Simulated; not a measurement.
# SiO2 (P3_121), work and stress of cleavage

Computed with DFT r2SCAN, scalar-relativistic, plane waves, PAW. Settings: plane waves to 500 eV, k-mesh 5×5×2 (Γ-centred), Gaussian smearing 0.05 eV. No spin polarisation. Energies are free energies at this smearing, counted from the undisturbed cell; pressure is positive in compression.

Zero of the scan (relaxed at this level):

```
Si O
1.0
    -4.92497    0.00000    0.00000
    -2.46248   -4.26515    0.00000
     0.00000    0.00000   10.83494
Si O
6 12
Direct
  0.53065 0.00000 0.80377
  0.53065 0.00000 0.30377
  0.46935 0.53065 0.97043
  0.46935 0.53065 0.47043
  0.00000 0.46935 0.13710
  0.00000 0.46935 0.63710
  0.85501 0.73160 0.74457
  0.85501 0.73160 0.24457
  0.41339 0.85501 0.91123
  0.41339 0.85501 0.41123
  0.73160 0.41339 0.07790
  0.73160 0.41339 0.57790
  0.14499 0.58661 0.02963
  0.14499 0.58661 0.52963
  0.58661 0.26840 0.86297
  0.58661 0.26840 0.36297
  0.26840 0.14499 0.69630
  0.26840 0.14499 0.19630
```

The cut lies on the cell's a–b face, a (0 0 1) plane (indices in the standard cell, whose axes needn't be the Cartesian ones shown) of area 21.01 Å², between layers 0.64 Å apart. Vector c is lengthened by d along the normal with the atoms' Cartesian places fixed: one unrelaxed cut a cell. The traction is positive where the two halves pull on each other.

| d (Å) | energy (J/m²) | traction (GPa) |
| --- | --- | --- |
| -0.30 | 1.23 | -87.6 |
| -0.15 | 0.28 | -39.5 |
| 0.00 | 0.00 | 0.0 |
| 0.25 | 0.61 | 44.8 |
| 0.50 | 2.05 | 66.4 |
| 0.75 | 3.79 | 70.7 |
| 1.00 | 5.48 | 63.2 |
| 1.50 | 7.74 | 24.3 |
| 2.00 | 8.37 | 5.7 |
| 3.00 | 8.62 | 1.1 |
| 4.50 | 8.71 | 0.3 |
| 6.00 | 8.74 | 0.1 |

Question: What are the work of separation and the cleavage stress, and do they fit the universal binding curve?

Answer: The energy levels off near W ≈ 8.74 J/m² (the traction is down to 0.1 GPa), the energy of the two unrelaxed faces, 4.37 J/m² each on average. The largest sampled traction is 70.7 GPa at d = 0.75 Å, and a parabola through it and its two neighbours peaks at σ_max ≈ 70.8 GPa, d ≈ 0.72 Å. The curve E = W[1 − (1 + d/ℓ)exp(−d/ℓ)] peaks in traction at d = ℓ with σ_max = W/(eℓ); with 1 J/m² per Å = 10 GPa this W and σ_max give ℓ = 0.45 Å. A parabola through that curve at the same three d peaks at 0.11 Å, against 0.72 Å here, so the traction peaks further out than on that curve. The cut parts unlike faces (Si and O); in an ionic crystal that makes them polar, and the energy then depends on the thickness of the slab. Real crystals break at far lower stress, because cracks concentrate it, and on the plane of lowest W, which needn't be this one.

The cut is rigid; relaxing the faces lowers these energies and usually the stresses.

The gap closes along the scan, which can put kinks into the curve.

Cost: 12 runs of about 27 core-minutes in all, on Arm Neoverse V1 (shared hosts).